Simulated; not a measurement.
# SiO2: relaxing the atoms, part 2 of 2

Aim: for SiO2, 4 runs in a chain (relaxing the atoms).

DFT LDA, scalar-relativistic, plane waves, PAW. Earlier steps stand in the parts before.

### 3 Relaxing the atoms

input.yaml

```yaml
crystal:
  lattice:
    - [4.69494, 0.0, 0.0]
    - [-2.34747, 4.0659373, 0.0]
    - [0.0, 0.0, 5.4795]
  atoms:
    - { symbol: Si, position: [0.46973, 0.0, 0.6666666667] }
    - { symbol: Si, position: [0.0, 0.46973, 0.3333333333] }
    - { symbol: Si, position: [0.53027, 0.53027, 0.0] }
    - { symbol: O, position: [0.41354, 0.26758, 0.78558] }
    - { symbol: O, position: [0.73242, 0.14596, 0.4522466667] }
    - { symbol: O, position: [0.85404, 0.58646, 0.1189133333] }
    - { symbol: O, position: [0.26758, 0.41354, 0.21442] }
    - { symbol: O, position: [0.14596, 0.73242, 0.5477533333] }
    - { symbol: O, position: [0.58646, 0.85404, 0.8810866667] }
scf:
  occupations: { method: fixed }
output:
  forces: true
  stress: true
  eigenvalues: true
kpoints:
  mp_grid: { grid: [5, 5, 4] }
hamiltonian:
  xc: lda
relax:
  f_tol: 0.002
  max_steps: 80
```

On the command line:

```console
$ dft run input.yaml --threads 4 --pin off --max-ram 16384MiB --backend cpu --events-out ev --progress --plain --runs-dir out
```

Log, cut to the lines that bear on the results:

```text
Warning: output.stress: scf.convergence.dr2_threshold = 4e-9 eV (the default of a walk held to its f_tol) is looser than the 9e-10 eV advised for a printed stress (1e-10 eV for each atom of the cell: 9). What an SCF threshold leaves in a stress goes as its square root, and in the free [...]
Warning: RAYON_NUM_THREADS=4 ignored (pool sized by the plan → 4); use --threads N
[...]
Pseudopotentials: kind: paw
Pseudopotential: Si, paw, valence charge 4, recommended cutoff 420 eV (normal), Si.paw
Pseudopotential: O, paw, valence charge 6, recommended cutoff 420 eV (normal), O.paw
[...]
    - { symbol: Si, position: [-8.326672684688674e-17, 0.4584455971175475, 0.3333333333333333] }
    - { symbol: Si, position: [0.5415544028824524, 0.5415544028824524, 3.743022233115836e-19] }
    - { symbol: O, position: [0.40506104154152006, 0.28886414228286894, 0.7729265571457391] }
    - { symbol: O, position: [0.7111358577171311, 0.11619689925865105, 0.43959322381240584] }
    - { symbol: O, position: [0.8838031007413492, 0.59493895845848, 0.10625989047907246] }
    - { symbol: O, position: [0.288864142282869, 0.40506104154152006, 0.22707344285426087] }
    - { symbol: O, position: [0.11619689925865104, 0.711135857717131, 0.5604067761875943] }
    - { symbol: O, position: [0.59493895845848, 0.883803100741349, 0.8937401095209278] }
```

Wall time 6 s (4 threads of Intel Xeon 6975P-C (Granite Rapids), shared host); peak memory 0.44 GiB.

Step by step:

| step | E - E(step 1) (eV/cell) | largest force component (eV/Å) |
| --- | --- | --- |
| 1 | 0.0000 | 1.6119 |
| 2 | -0.1676 | 1.1178 |
| 3 | -0.4028 | 0.6544 |
| 4 | -0.4557 | 0.0477 |
| 5 | -0.4557 | 0.0478 |
| 6 | -0.4564 | 0.0093 |
| 7 | -0.4564 | 0.0014 |
| 8 | -0.4564 | 0.0014 |

Step 1 is the start.

### 4 Relaxing the atoms

Changes to input.yaml since step 3:

```diff
@@ -2,5 +2,5 @@
   lattice:
-    - [4.69494, 0.0, 0.0]
-    - [-2.34747, 4.0659373, 0.0]
-    - [0.0, 0.0, 5.4795]
+    - [4.69165, 0.0, 0.0]
+    - [-2.345825, 4.0630881, 0.0]
+    - [0.0, 0.0, 5.47826]
   atoms:
```

On the command line:

```console
$ dft run input.yaml --threads 4 --pin off --max-ram 16384MiB --backend cpu --events-out ev --progress --plain --runs-dir out
```

Log, cut to the lines that bear on the results:

```text
Warning: output.stress: scf.convergence.dr2_threshold = 4e-9 eV (the default of a walk held to its f_tol) is looser than the 9e-10 eV advised for a printed stress (1e-10 eV for each atom of the cell: 9). What an SCF threshold leaves in a stress goes as its square root, and in the free [...]
Warning: RAYON_NUM_THREADS=4 ignored (pool sized by the plan → 4); use --threads N
[...]
Pseudopotentials: kind: paw
Pseudopotential: Si, paw, valence charge 4, recommended cutoff 420 eV (normal), Si.paw
Pseudopotential: O, paw, valence charge 6, recommended cutoff 420 eV (normal), O.paw
[...]
    - { symbol: Si, position: [0.0, 0.45823302894570683, 0.33333333333333326] }
    - { symbol: Si, position: [0.5417669710542932, 0.5417669710542931, 5.607448634010791e-19] }
    - { symbol: O, position: [0.40489112877282785, 0.2892212106046143, 0.7726927772038702] }
    - { symbol: O, position: [0.7107787893953857, 0.11566991816821355, 0.4393594438705369] }
    - { symbol: O, position: [0.8843300818317865, 0.5951088712271722, 0.10602611053720358] }
    - { symbol: O, position: [0.28922121060461425, 0.40489112877282785, 0.22730722279612967] }
    - { symbol: O, position: [0.11566991816821359, 0.7107787893953857, 0.5606405561294631] }
    - { symbol: O, position: [0.5951088712271722, 0.8843300818317864, 0.8939738894627965] }
```

Run time: 5.6 s. Hardware: 4 threads of Intel Xeon 6975P-C (Granite Rapids), shared host; peak memory 0.44 GiB.

The steps of the relaxation:

| step | energy from step 1 (eV/cell) | largest force component (eV/Å) |
| --- | --- | --- |
| 1 | 0.0000 | 1.6401 |
| 2 | -0.1734 | 1.1382 |
| 3 | -0.4176 | 0.6770 |
| 4 | -0.4731 | 0.0508 |
| 5 | -0.4731 | 0.0508 |
| 6 | -0.4739 | 0.0095 |
| 7 | -0.4739 | 0.0014 |

Step 1 is the start.

### 5 Relaxing the atoms

Changes to input.yaml since step 4:

```diff
@@ -2,5 +2,5 @@
   lattice:
-    - [4.69165, 0.0, 0.0]
-    - [-2.345825, 4.0630881, 0.0]
-    - [0.0, 0.0, 5.47826]
+    - [4.42348, 0.0, 0.0]
+    - [-2.21174, 3.8308461, 0.0]
+    - [0.0, 0.0, 4.95383]
   atoms:
@@ -21,2 +21,6 @@
   eigenvalues: true
+  write_density: true
+  write_potential: true
+  elf: true
+  volumetric_format: npy
 kpoints:
```

On the command line:

```console
$ dft run input.yaml --threads 4 --pin off --max-ram 16384MiB --backend cpu --events-out ev --progress --plain --runs-dir out
```

Log:

```text
Warning: output.stress: scf.convergence.dr2_threshold = 4e-9 eV (the default of a walk held to its f_tol) is looser than the 9e-10 eV advised for a printed stress (1e-10 eV for each atom of the cell: 9). What an SCF threshold leaves in a stress goes as its square root, and in the free energy as the threshold itself, and one threshold admits the most on a small cell: of the crystals measured, under no hybrid functional and no lock of the moments, on runs that ended without the residual-converged pass, on stresses that held no estimate of that error, the worst erred by over 100 MPa in a component at 1e-7 eV an atom and by under 5 at 1e-10. Every solve of this run answers to scf.convergence.dr2_threshold, and the tensor of one is reported: a single SCF on the reported geometry and on this run's grids (its basis.xc_grid and basis.ecutrho_ratio typed), with scf.convergence.dr2_threshold at 9e-10 eV or tighter, prints it and tightens no other solve. Else set scf.convergence.dr2_threshold to 9e-10 eV or tighter. The threshold is an SCF's pass mark: one that does not reach it within its budget of iterations ends unconverged, or closes short of it on a stop that the run arms, and scf.convergence.dr2_threshold's page says what that costs each kind of run
Warning: RAYON_NUM_THREADS=4 ignored (pool sized by the plan → 4); use --threads N
Engine: dft, x86_64-unknown-linux-gnu
Pseudopotentials: kind: paw
Pseudopotential: Si, paw, valence charge 4, recommended cutoff 420 eV (normal), Si.paw
Pseudopotential: O, paw, valence charge 6, recommended cutoff 420 eV (normal), O.paw
Functional definition: SPW92
  exchange = slater_x
  correlation = pw_c
Crystal: 9 atoms, lattice volume = 83.946 Å³
Basis set: ecut = 420 eV, 1631 PW (Γ)
Bands: 33, of which v1, the nominal top of the filled ones, is band 24 counted from 1 (23 counted from 0)
Symmetry: 6 space group operations
Space group: P3221 (ITA 154), of the structure as read, at distance tolerance 4.4e-5 Å
k-points: 17 of 100 (time reversal used)
Non-local potential: Si, projectors of the file, l = 0: 2, l = 1: 2, l = 2: 2
Non-local potential: O, projectors of the file, l = 0: 2, l = 1: 2, l = 2: 1
PAW form: soft (Blöchl's): semilocal exchange-correlation on the pseudo side does not see the compensation charge
PAW frozen core: Si, regenerated for the run's functional, and the local potential with it (the file was generated under x = pbe(κ = 0.804, μ = 0.2195149727645171), c = pbe(β = 0.06672455060314922))
PAW frozen core: O, regenerated for the run's functional, and the local potential with it (the file was generated under x = pbe(κ = 0.804, μ = 0.2195149727645171), c = pbe(β = 0.06672455060314922))
PAW one-centre angular grid: Si, 110 points (default); XC on 64 Gauss nodes
PAW one-centre angular grid: O, 110 points (default); XC on 64 Gauss nodes
Initial density: superposition of atomic densities (neutral atoms: chi_scale 0, normalization atom), corrected by the library's trained network
Initial wavefunctions: pseudopotential atomic-orbital guess
Functional: x = slater, c = lda
SCF iter   1: F=—  HF=-5160.769319 eV  |F-HF|=—  |Δ(HF+E_count)|=         —  Δρ=1.57e-2  dr2=1.68e-1  ethr=1.77e-3  ⟨swp⟩=5.0  Hψ=2562  notcnv=0  defer=115
preconditioner: auto → Resta (q_TF=auto, 2.486 Å⁻¹)  ε∞=3.1  [insulator: Δε(μ)=7.188 eV  Ē_g=19.304 eV  n_scr=20 (ndim 8)  ℏωp=28.1 eV  f_vac=0.041  ε∞_Penn≈3.1]
SCF iter   2: F=—  HF=-5160.716450 eV  |F-HF|=—  |Δ(HF+E_count)|=   5.29e-2  Δρ=4.21e-3  dr2=7.57e-3  ethr=3.51e-4  ⟨swp⟩=2.2  Hψ=1052  notcnv=0  defer=116
SCF iter   3: F=—  HF=-5160.714711 eV  |F-HF|=—  |Δ(HF+E_count)|=   1.74e-3  Δρ=2.02e-3  dr2=1.76e-3  ethr=1.58e-5  ⟨swp⟩=1.8  Hψ=540  notcnv=0  defer=117
SCF iter   4: F=—  HF=-5160.714288 eV  |F-HF|=—  |Δ(HF+E_count)|=   4.23e-4  Δρ=1.63e-4  dr2=1.91e-5  ethr=3.68e-6  ⟨swp⟩=2.9  Hψ=843  notcnv=0  defer=117
SCF iter   5: F=—  HF=-5160.714295 eV  |F-HF|=—  |Δ(HF+E_count)|=   7.90e-6  Δρ=1.91e-5  dr2=1.95e-7  ethr=3.98e-8  ⟨swp⟩=3.0  Hψ=922  notcnv=0  defer=87
SCF iter   6: F=-5160.714296 eV  HF=-5160.714296 eV  |F-HF|=4.88e-9  |Δ(HF+E_count)|=   7.57e-8  Δρ=3.68e-6  dr2=8.07e-9  ethr=2.08e-10  ⟨swp⟩=17.6  Hψ=4873  notcnv=0
SCF 1 converged in 6 iterations: F = -5160.714296 eV  dr2 = 8.07e-9
relax step   1: F+E_penalty+E_count = -5160.71429557 eV  Δ(F+E_penalty+E_count) = +0.000e0 eV  max|allowed force component| = 4.753e0 eV/Å  Δτ_max = 0.0000 Å  (6 SCF iters, dr2 threshold 1.00e-7 eV, accepted)
Initial density: handed on by an earlier stage of this run
Initial wavefunctions: those handed on with the density
iter 1 solved again at ethr=2.63e-4 eV; its pass at ethr=3.10e-3 eV (dr2=1.26e-1 eV) is discarded
SCF iter   1: F=—  HF=-5162.237763 eV  |F-HF|=—  |Δ(HF+E_count)|=         —  Δρ=1.42e-2  dr2=1.26e-1  ethr=2.63e-4  ⟨swp⟩=1.0  Hψ=2263  notcnv=0  defer=104
preconditioner: auto → Resta (q_TF=auto, 2.486 Å⁻¹)  ε∞=3.1  [insulator: Δε(μ)=7.430 eV  Ē_g=19.198 eV  n_scr=20 (ndim 8)  ℏωp=28.1 eV  f_vac=0.025  ε∞_Penn≈3.1]
SCF iter   2: F=—  HF=-5162.191132 eV  |F-HF|=—  |Δ(HF+E_count)|=   4.66e-2  Δρ=6.64e-3  dr2=2.90e-2  ethr=2.63e-4  ⟨swp⟩=3.0  Hψ=862  notcnv=0  defer=115
SCF iter   3: F=—  HF=-5162.178490 eV  |F-HF|=—  |Δ(HF+E_count)|=   1.26e-2  Δρ=9.77e-4  dr2=4.74e-4  ethr=6.05e-5  ⟨swp⟩=2.5  Hψ=867  notcnv=0  defer=116
SCF iter   4: F=—  HF=-5162.178417 eV  |F-HF|=—  |Δ(HF+E_count)|=   7.31e-5  Δρ=3.48e-4  dr2=5.96e-5  ethr=2.08e-7  ⟨swp⟩=16.1  Hψ=5585  notcnv=0
SCF iter   5: F=-5162.178409 eV  HF=-5162.178409 eV  |F-HF|=9.51e-7  |Δ(HF+E_count)|=   8.79e-6  Δρ=6.07e-5  dr2=2.53e-6  ethr=1.24e-7  ⟨swp⟩=11.8  Hψ=4996  notcnv=0
SCF 2 converged in 5 iterations: F = -5162.178409 eV  dr2 = 2.53e-6
relax step   2: F+E_penalty+E_count = -5162.17840948 eV  Δ(F+E_penalty+E_count) = -1.464e0 eV  max|allowed force component| = 4.070e0 eV/Å  Δτ_max = 0.0536 Å  (5 SCF iters, dr2 threshold 1.00e-4 eV, accepted)
SCF iter   1: F=—  HF=-5166.336026 eV  |F-HF|=—  |Δ(HF+E_count)|=         —  Δρ=4.92e-2  dr2=1.63e0  ethr=3.10e-3  ⟨swp⟩=5.0  Hψ=2094  notcnv=0  defer=100
preconditioner: auto → Resta (q_TF=auto, 2.486 Å⁻¹)  ε∞=3.4  [insulator: Δε(μ)=7.379 eV  Ē_g=18.274 eV  n_scr=20 (ndim 8)  ℏωp=28.1 eV  f_vac=0.014  ε∞_Penn≈3.4]
SCF iter   2: F=—  HF=-5165.741095 eV  |F-HF|=—  |Δ(HF+E_count)|=   5.95e-1  Δρ=2.28e-2  dr2=3.76e-1  ethr=3.10e-3  ⟨swp⟩=3.0  Hψ=1048  notcnv=0  defer=109
SCF iter   3: F=—  HF=-5165.577123 eV  |F-HF|=—  |Δ(HF+E_count)|=   1.64e-1  Δρ=2.70e-3  dr2=3.76e-3  ethr=7.83e-4  ⟨swp⟩=2.9  Hψ=892  notcnv=0  defer=117
SCF iter   4: F=—  HF=-5165.576750 eV  |F-HF|=—  |Δ(HF+E_count)|=   3.73e-4  Δρ=1.12e-3  dr2=7.14e-4  ethr=7.83e-6  ⟨swp⟩=2.2  Hψ=1001  notcnv=0  defer=118
SCF iter   5: F=—  HF=-5165.576546 eV  |F-HF|=—  |Δ(HF+E_count)|=   2.04e-4  Δρ=2.33e-4  dr2=3.14e-5  ethr=1.49e-6  ⟨swp⟩=2.0  Hψ=874  notcnv=0  defer=119
SCF iter   6: F=-5165.576556 eV  HF=-5165.576555 eV  |F-HF|=3.16e-7  |Δ(HF+E_count)|=   9.23e-6  Δρ=3.75e-5  dr2=1.12e-6  ethr=6.55e-8  ⟨swp⟩=17.1  Hψ=5282  notcnv=0
SCF 3 converged in 6 iterations: F = -5165.576556 eV  dr2 = 1.12e-6
  Residual-converged pass: ⟨swp⟩=1.0  Hψ=629  notcnv=0  max |occ|·‖R‖ = 7.0e-9 eV (tolerance 1.0e-8 eV)  dr2=1.12e-6  dr2_onsite=9.55e-9  max |Δocc| = 0.0e0
relax step   3: F+E_penalty+E_count = -5165.57655554 eV  Δ(F+E_penalty+E_count) = -3.398e0 eV  max|allowed force component| = 4.291e0 eV/Å  Δτ_max = 0.1949 Å  (6 SCF iters, dr2 threshold 1.00e-4 eV, accepted)
[... 9 lines left out ...]
relax step   4: F+E_penalty+E_count = -5166.80961506 eV  Δ(F+E_penalty+E_count) = -1.233e0 eV  max|allowed force component| = 6.095e-1 eV/Å  Δτ_max = 0.1630 Å  (6 SCF iters, dr2 threshold 1.00e-4 eV, accepted)
[... 8 lines left out ...]
relax step   5: F+E_penalty+E_count = -5166.86747153 eV  Δ(F+E_penalty+E_count) = -5.786e-2 eV  max|allowed force component| = 2.351e-1 eV/Å  Δτ_max = 0.0509 Å  (5 SCF iters, dr2 threshold 2.32e-5 eV, accepted)
[... 7 lines left out ...]
relax step   6: F+E_penalty+E_count = -5166.87881655 eV  Δ(F+E_penalty+E_count) = -1.135e-2 eV  max|allowed force component| = 9.990e-2 eV/Å  Δτ_max = 0.0295 Å  (5 SCF iters, dr2 threshold 3.46e-6 eV, accepted)
[... 7 lines left out ...]
relax step   7: F+E_penalty+E_count = -5166.88193984 eV  Δ(F+E_penalty+E_count) = -3.123e-3 eV  max|allowed force component| = 3.290e-3 eV/Å  Δτ_max = 0.0102 Å  (5 SCF iters, dr2 threshold 1.49e-6 eV, accepted)
[... 5 lines left out ...]
relax step   8: F+E_penalty+E_count = -5166.88193985 eV  Δ(F+E_penalty+E_count) = -7.300e-9 eV  max|allowed force component| = 3.332e-3 eV/Å  Δτ_max = 0.0000 Å  (3 SCF iters, accepted)
[... 6 lines left out ...]
relax step   9: F+E_penalty+E_count = -5166.88194184 eV  Δ(F+E_penalty+E_count) = -1.991e-6 eV  max|allowed force component| = 2.851e-3 eV/Å  Δτ_max = 0.0003 Å  (4 SCF iters, accepted)
SCF iter   1: F=—  HF=-5166.881942 eV  |F-HF|=—  |Δ(HF+E_count)|=         —  Δρ=1.70e-5  dr2=1.48e-7  ethr=1.23e-9  ⟨swp⟩=3.2  Hψ=1504  notcnv=0
SCF iter   2: F=—  HF=-5166.881942 eV  |F-HF|=—  |Δ(HF+E_count)|=   5.48e-8  Δρ=7.33e-6  dr2=3.18e-8  ethr=3.09e-10  ⟨swp⟩=2.0  Hψ=1023  notcnv=0
SCF iter   3: F=-5166.881942 eV  HF=-5166.881942 eV  |F-HF|=1.18e-9  |Δ(HF+E_count)|=   1.44e-8  Δρ=1.69e-6  dr2=1.63e-9  ethr=1.24e-11  ⟨swp⟩=7.9  Hψ=3641  notcnv=0
SCF 10 converged in 3 iterations: F = -5166.881942 eV  dr2 = 1.63e-9
relax step  10: F+E_penalty+E_count = -5166.88194229 eV  Δ(F+E_penalty+E_count) = -4.568e-7 eV  max|allowed force component| = 4.554e-5 eV/Å  Δτ_max = 0.0001 Å  (3 SCF iters, accepted)
SCF converged after 3 iterations
Free energy (F): -5166.881942 eV
Harris-Foulkes:  -5166.881942 eV  (|F-HF|=1.18e-9)
Internal energy: -5166.881942 eV  (E = F + TS)
E sigma→0 (E₀):  -5166.881942 eV
Fermi energy:    5.828587 eV
--- Per-component energies (eV) ---
  E_band       = -57.254678
  E_kinetic    = 1218.808721
  E_local      = -2284.445281  (includes V_loc(G=0)·N_el)
  E_nonlocal   = 380.672777
  E_hartree    = 790.827994
  E_xc         = -609.635767
  E_vxc        = -714.158724  (∫ρ·V_xc dr)
  E_paw        = -2350.365883  (= ΣΔE_a)
  E_vpaw       = -239.805905  (= ΣTr[D̂ρ^β])
  E_aug_tail   = 0.015774  (compensation charges beyond the density's cutoff)
  E_ewald      = -2313.594799
  E_core_change = 0.834521  (= ΣΔE_core)
  E_smearing   = -0.000000  (= −TS)
  E_closure    = 0.000000  (closes the sum)
  Σ components = -5166.881942   (vs F -5166.881942, Δ=0.00e0)
--- Forces (eV/Å), atoms counted from 1 ---
  atom   1  Si     0.00004554     0.00000000     0.00000000
  atom   2  Si    -0.00002277     0.00003944     0.00000000
  atom   3  Si    -0.00002277    -0.00003944     0.00000000
  atom   4  O     -0.00002533     0.00001514     0.00001180
  atom   5  O     -0.00000044    -0.00002951     0.00001180
  atom   6  O      0.00002577     0.00001437     0.00001180
  atom   7  O      0.00002577    -0.00001437    -0.00001180
  atom   8  O     -0.00002533    -0.00001514    -0.00001180
  atom   9  O     -0.00000044     0.00002951    -0.00001180
  max |Σ_I F_I| component: 1.17e-16 eV/Å
--- Stress (GPa, compression-positive) ---
       18.667296       0.000000       0.000000
        0.000000      18.667296      -0.000000
        0.000000       0.000000      26.414829
  P = ⅓ Tr σ = 21.2498 GPa (212.498 kbar)
--- Band table (eV; the first three rows and the last of 17) ---
  k-point 0: bands = ["-14.3770", "-12.1194", "-12.1194", "-11.5219", "-11.5219", "-10.9154", "-2.0508", "-2.0508", "-0.4009", "-0.0449", "0.3207", "0.3207", "2.2882", "2.2882", "2.9239", "3.0399", "3.5854", "3.5854", "3.7942", "4.8072", "4.8072", "5.2013", "5.7635", "5.7635", "12.5346", "14.5219", "14.5219", "17.3302", "17.3302", "17.7196", "17.9541", "17.9541", "17.9785"]
  k-point 1: bands = ["-14.1818", "-12.8669", "-11.6689", "-11.4581", "-11.4277", "-11.0167", "-2.6024", "-1.1973", "-0.4769", "0.0884", "0.3777", "0.4962", "1.7849", "2.7412", "2.7539", "3.3673", "3.4043", "3.5960", "3.8377", "4.6874", "4.7594", "4.8575", "5.4124", "5.6281", "13.2383", "14.4263", "15.0943", "16.1983", "16.8236", "17.3245", "18.1380", "18.2813", "18.3479"]
  k-point 2: bands = ["-13.6354", "-13.6354", "-11.5097", "-11.3898", "-11.2482", "-11.2482", "-2.7537", "-0.5668", "-0.5668", "0.1456", "0.1456", "0.7290", "2.4679", "2.4679", "2.5788", "3.0885", "3.0885", "3.7573", "4.2798", "4.2798", "4.8802", "4.9382", "4.9382", "5.2055", "14.6425", "14.6425", "15.4652", "15.4652", "15.5502", "16.9748", "18.4627", "18.4627", "18.4932"]
  k-point 16: bands = ["-13.1492", "-12.6621", "-12.4433", "-11.7790", "-11.6179", "-11.5485", "-1.8524", "-1.3231", "-0.6779", "0.3665", "0.5271", "0.6245", "1.9722", "2.3365", "2.7239", "3.4480", "3.4786", "3.9270", "4.1846", "4.4203", "4.7297", "4.8786", "5.1710", "5.4778", "15.5523", "15.7767", "15.8729", "16.2450", "16.3183", "16.5008", "17.3582", "17.3696", "17.9853"]
--- Relaxed structure (10 steps of the walk, 10 accepted, 0 SCFs on fresh bases) ---
  F+E_penalty+E_count = -5166.88194229 eV   max|allowed force component| = 4.554e-5 eV/Å
  atoms:
    - { symbol: Si, position: [0.4285421104752536, 2.515232968460627e-19, 0.6666666666666665] }
    - { symbol: Si, position: [0.0, 0.4285421104752536, 0.33333333333333326] }
    - { symbol: Si, position: [0.5714578895247464, 0.5714578895247464, 1.7306298050092789e-18] }
    - { symbol: O, position: [0.3788587927292797, 0.3195779946141885, 0.7486584620170617] }
    - { symbol: O, position: [0.6804220053858114, 0.059280798115091154, 0.41532512868372834] }
    - { symbol: O, position: [0.9407192018849089, 0.6211412072707203, 0.08199179535039507] }
    - { symbol: O, position: [0.31957799461418845, 0.37885879272927964, 0.25134153798293823] }
    - { symbol: O, position: [0.059280798115091016, 0.6804220053858114, 0.5846748713162716] }
    - { symbol: O, position: [0.6211412072707204, 0.9407192018849091, 0.9180082046496044] }
```

It took 7.2 s on 4 threads of Intel Xeon 6975P-C (Granite Rapids), shared host; peak memory 0.41 GiB.

Relaxation path:

```
step  energy from step 1 (eV/cell)  largest force component (eV/Å)
   1                        0.0000                          4.7525
   2                       -1.4641                          4.0703
   3                       -4.8623                          4.2913
   4                       -6.0953                          0.6095
   5                       -6.1532                          0.2351
   6                       -6.1645                          0.0999
   7                       -6.1676                          0.0033
   8                       -6.1676                          0.0033
   9                       -6.1676                          0.0029
  10                       -6.1676                          0.0000
```

Step 1 is the start.

Density in a lattice plane of the grid's cell (edges 4.42 and 4.95 Å, at 0.000 of the third edge), which holds Si.

Ten even steps from '0' (0.03 e/Å³) to '9' (6.45 e/Å³):
```
0000000000014798521000
0000000000024799631000
0000000000013566420000
0000000000012222100000
0000000000001111000000
0000000000000000000000
0000000000000000000000
0000000000000000000000
0000000000011221100000
0000000000012454310000
0000000000024788521000
0000000000014799631000
0000000000012566420000
0000000000001222110000
0000000000000000000000
0000000000000000000000
0000000000000000000000
0000000000000000000000
0000000000000111100000
0000000000012454310000
```
Columns run along the first of these edges and rows up along the second, over one cell in 22 and 20 even steps from the bottom left corner. Atoms in the plane (fractional): Si at (0.43, 0.67).

ELF in the same plane.

Ten even steps from '0' (0.01) to '9' (0.85):
```
0000000014799878999730
0000001124799867999730
0000122124799988999620
0001223212589999987410
0001222101257887653100
0001121112212343210000
0000111012211222110000
0001122100135776532000
0001222211479999876310
0001122223799999998620
0000011124799877999730
0000000014799867999730
0000000013799999998620
0000000002589999986310
0000000000246777653100
0000000000001111100000
0000000000000011000000
0000000000134555432000
0000000001478999875200
0000000013699999998510
```
Columns run along the first of these edges and rows up along the second, over one cell in 22 and 20 even steps from the bottom left corner. Atoms in the plane (fractional): Si at (0.43, 0.67).

Both are smooth fields of the valence electrons: close to the nuclei they are not physical.

The highest ELF values outside the cores: 0.87 beside O, off the lines to its neighbours, 0.6 Å from O; 0.86 on the O–Si line, 0.7 Å from O.

### 6 Results

This closing draws on all 2 parts.

| step | volume (Å³/atom) | pressure (GPa) | energy above the lowest (meV/atom) | gap on the mesh (eV) | time |
| --- | --- | --- | --- | --- | --- |
| 2 | 12.44 | -0.6 | 0.0 | 5.78 | 6.2 s |
| 3 | 11.62 | 1.7 | 8.9 | 6.00 | 6 s |
| 4 | 11.60 | 1.7 | 9.3 | 6.01 | 5.6 s |
| 5 | 9.33 | 21.2 | 141.7 | 6.71 | 7.2 s |

In words: The values hold for the settings typed; their convergence was not tested in this session.

These are semilocal Kohn-Sham gaps, which aren't the measured quantity. Such gaps usually fall short of the measured ones.
